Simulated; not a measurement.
SrAs2Ru2:

```
Ru Sr As
1.0
    -2.08740    2.08740    5.70048
     2.08740   -2.08740    5.70048
     2.08740    2.08740   -5.70048
Ru Sr As
2 1 2
Direct
  0.75000 0.25000 0.50000
  0.25000 0.75000 0.50000
  0.00000 0.00000 0.00000
  0.35678 0.35678 0.00000
  0.64322 0.64322 0.00000
```

The cell is a database's computed one.

A run of the program on this cell left the log below. Logs are shortened: lines on timing, memory, paths and dates and some standing lists are left out, and cuts for length are marked.

```text
Warning: RAYON_NUM_THREADS=2 ignored (pool sized by the plan → 2); use --threads N
basis.fft_grid_basis auto: the FFT boxes are laid along the combinations [[1, 0, 1], [0, 1, 1], [0, 0, 1]] of the cell's own vectors, 4.175, 4.175 and 6.420 Å long. The dense box has 32×32×48 points. Along the cell's own vectors, as sized, it would have 48×48×48, 2.25 times as many. Of the 16 symmetry operations that the crystal satisfies within crystal.symmetry.tolerance (time reversal apart; of a slab, those that keep its plane) the dense box along the cell's own vectors carries 16, and the one as laid loses 12 of those. basis.fft_grid_basis: typed keeps the cell's own vectors: state it where this run's energies or levels are differenced outside the engine with another run's, or held beside a run that keeps those vectors.
scf.n_extra_bands = 12 over 36 filled bands (N_el = 72.0): the run solves 48 bands
Engine: dft, x86_64-unknown-linux-gnu
Pseudopotentials: kind: paw
Pseudopotential: Ru, paw, valence charge 16, recommended cutoff 500 eV (meta_gga), Ru.paw
Pseudopotential: Sr, paw, valence charge 10, recommended cutoff 500 eV (meta_gga), Sr.paw
Pseudopotential: As, paw, valence charge 15, recommended cutoff 500 eV (meta_gga), As.paw
Functional definition: r2SCAN
  parameter k0 = 0.174
  parameter k1 = 0.065
  parameter a1 = 4.9479
  exchange = r2scan_x(k0 = k0, k1 = k1, a1 = a1)
  correlation = r2scan_c
Crystal: 5 atoms, lattice volume = 99.354 Å³
Basis set: ecut = 500 eV, 2509 PW (Γ), FFT grids on a1+a3, a2+a3, a3, exchange–correlation on 128×128×192 points (64 copies of the dense FFT grid, shifted against one another)
[... 45 lines left out ...]
  E_paw        = -13374.304307  (= ΣΔE_a)
  E_vpaw       = -66.727061  (= ΣTr[D̂ρ^β])
  E_aug_tail   = 0.000167  (compensation charges beyond the density's cutoff)
  E_vtau       = 56.347432  (kinetic-family band-sum trace: ∫τ·v_τ [+ j·A + Jᵃ·Aᵃ] dr)
  E_ewald      = -7208.196305
  E_core_change = -3.682763  (= ΣΔE_core)
  E_smearing   = -0.013219  (= −TS)
  E_closure    = -0.000000  (closes the sum)
  Σ components = -25069.547274   (vs F -25069.547274, Δ=0.00e0)
--- Forces (eV/Å), atoms counted from 1 ---
  atom   1  Ru    -0.00000000     0.00000000     0.00000000
  atom   2  Ru    -0.00000000     0.00000000     0.00000000
  atom   3  Sr     0.00000000     0.00000000    -0.00000000
  atom   4  As    -0.00000000    -0.00000000    -0.04459235
  atom   5  As    -0.00000000     0.00000000     0.04459235
  max |Σ_I F_I| component: 1.95e-18 eV/Å
--- Stress (GPa, compression-positive) ---
       -0.412277       0.000000      -0.000000
        0.000000      -0.412277      -0.000000
       -0.000000       0.000000      -0.086262
  P = ⅓ Tr σ = -0.3036 GPa (-3.036 kbar)
--- Band table (eV; the first three rows and the last of 75) ---
  k-point 0: bands = ["-60.4134", "-60.3713", "-29.8776", "-29.8776", "-29.6477", "-29.6477", "-29.5891", "-29.5349", "-22.9774", "-22.5376", "-22.5376", "-22.5365", "-22.5316", "-22.5316", "-22.5305", "-22.5265", "-22.5206", "-22.5162", "-22.5139", "-4.3850", "-4.3850", "-4.3483", "0.8669", "2.3998", "7.8384", "9.1372", "9.1372", "9.5245", "10.0890", "10.7967", "10.7967", "12.8447", "13.1248", "13.6879", "13.8997", "13.8997", "15.1515", "15.2718", "16.4995", "16.9998", "16.9998", "18.7003", "18.9990", "19.2391", "20.1826", "20.2846", "20.3107", "20.3107"]
  k-point 1: bands = ["-60.4109", "-60.3738", "-29.8814", "-29.8484", "-29.6789", "-29.6451", "-29.5854", "-29.5375", "-22.9759", "-22.5384", "-22.5382", "-22.5365", "-22.5345", "-22.5328", "-22.5280", "-22.5266", "-22.5209", "-22.5159", "-22.5138", "-4.4103", "-4.4001", "-4.3416", "1.0294", "2.4215", "8.0353", "8.8795", "9.2617", "9.6037", "10.3014", "10.4267", "10.8779", "12.7519", "13.1042", "13.4027", "13.5588", "13.6299", "14.9641", "15.3937", "16.0242", "17.1514", "17.5629", "18.5061", "19.1129", "19.2666", "19.7715", "20.1718", "21.0083", "21.6091"]
  k-point 2: bands = ["-60.4045", "-60.3799", "-29.8910", "-29.7741", "-29.7572", "-29.6383", "-29.5762", "-29.5444", "-22.9720", "-22.5405", "-22.5395", "-22.5379", "-22.5365", "-22.5354", "-22.5271", "-22.5255", "-22.5214", "-22.5150", "-22.5138", "-4.4621", "-4.4381", "-4.3259", "1.4211", "2.4822", "8.1202", "8.9125", "9.5279", "9.5788", "9.8650", "10.7417", "11.0156", "12.4513", "12.8098", "12.8897", "13.0524", "13.1204", "14.6439", "15.4541", "15.5420", "17.3687", "17.8734", "18.6168", "18.6834", "19.3309", "19.6071", "20.2304", "22.2306", "22.2978"]
  k-point 74: bands = ["-60.4121", "-60.3726", "-29.8713", "-29.8707", "-29.6554", "-29.6548", "-29.5874", "-29.5362", "-22.9761", "-22.5363", "-22.5356", "-22.5354", "-22.5341", "-22.5339", "-22.5295", "-22.5288", "-22.5206", "-22.5159", "-22.5141", "-4.4059", "-4.3813", "-4.3732", "1.4973", "1.8033", "8.0139", "9.0276", "9.1426", "9.6887", "10.2034", "10.4365", "10.5596", "12.3575", "13.5379", "13.5822", "13.9630", "14.8888", "14.8948", "15.3583", "16.7138", "17.4566", "17.8660", "18.0033", "18.5875", "18.8508", "19.1337", "19.2753", "20.3318", "20.9304"]
```

Task: Write the input and the command behind it.

Result: Band structure with r2SCAN, no spin polarisation. The files as run (others can give the same):

input.yaml
```yaml
crystal:
  lattice:
    - [-2.0874049957, 2.0874049957, 5.7004824007]
    - [2.0874049957, -2.0874049957, 5.7004824007]
    - [2.0874049957, 2.0874049957, -5.7004824007]
  atoms:
    - { symbol: Ru, position: [0.75, 0.25, 0.5] }
    - { symbol: Ru, position: [0.25, 0.75, 0.5] }
    - { symbol: Sr, position: [0.0, 0.0, 0.0] }
    - { symbol: As, position: [0.35677798, 0.35677798, 0.0] }
    - { symbol: As, position: [0.64322202, 0.64322202, 0.0] }
hamiltonian:
  xc: r2scan
  pseudopotentials: { kind: paw }
kpoints:
  mp_grid: { grid: [9, 9, 9] }
  band_path:
    path:
      - [[0.0, 0.0, 0.0], [0.0, 0.0, 0.5], [-0.0670440472, 0.0670440472, 0.5], [-0.2835220236, 0.2835220236, 0.2835220236], [0.0, 0.0, 0.0], [0.5, 0.5, -0.5], [0.2835220236, 0.7164779764, -0.2835220236], [0.0, 0.5, 0.0], [0.25, 0.25, 0.25], [0.5, 0.5, -0.0670440472], [0.5, 0.5, -0.5]]
      - [[0.0, 0.0, 0.5], [0.25, 0.25, 0.25]]
    npoints: 14
scf:
  occupations: { method: fermi_dirac, width: 0.05 }
  n_extra_bands: 12
output:
  forces: true
  stress: true
  eigenvalues: true
  fatbands: false
```

Potentials or basis: built-in PAW.
Command:
```bash
$ dft run input.yaml --threads 2 --pin off --max-ram 5632MiB --backend cpu --events-out ev --progress --plain --runs-dir out
```

Caveat: the PAW data sets come from PBE, with cores solved anew for the run's functional, which leaves a small shift of forces and pressure.

Timing: the r2SCAN band structure behind this (5 atoms in its input) took 19 s of wall time on 2 threads of Intel Xeon 6975P-C (Granite Rapids), with a peak memory of 0.87 GiB. The host was shared, and the program was a development build.
